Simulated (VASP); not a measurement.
## HoAg: equation of state with PBEsol+D3(BJ)

HoAg:

```xyz
2
Lattice="3.6000 0.0000 0.0000 0.0000 3.6000 0.0000 0.0000 0.0000 3.6000" Properties=species:S:1:pos:R:3 pbc="T T T"
Ho    1.8000    1.8000    1.8000
Ag    0.0000    0.0000    0.0000
```

```
Program                : VASP 6.6.1
Task                   : equation of state
Functional             : PBEsol
Dispersion             : D3(BJ)
Potentials or basis    : VASP PAW PBE potentials, release 64 (Ho_3, Ag), 4f in core
Cutoff                 : 520 eV
k mesh                 : 7 × 7 × 7
Occupations            : tetrahedron
Spin                   : collinear spin, zero start
Starting moments       : [0.0, 0.0] μB
Further INCAR settings : ALGO = Normal; EDIFF = 1.00e-06
```

* Equilibrium volume: 21.44 Å³/atom (rough: see the caveat)
* Bulk modulus: 85 GPa (rough)

Energy against volume, from the lowest point:
```csv
volume (Å³/atom),energy (meV/atom)
21.928,0.00
22.395,7.55
22.861,19.47
23.328,35.29
23.795,54.44
24.261,76.77
24.728,101.91
```

Run time: 84 s on 1 thread of Intel(R) Xeon(R) 6975P-C (Granite Rapids), with other jobs on the host, peak memory 0.2 GiB.

Caveat: the magnetic or orbital state may not be the lowest; the minimum lies near or beyond the end of the volumes run; the PAW data sets were made with another functional, which shifts forces and pressure a little.
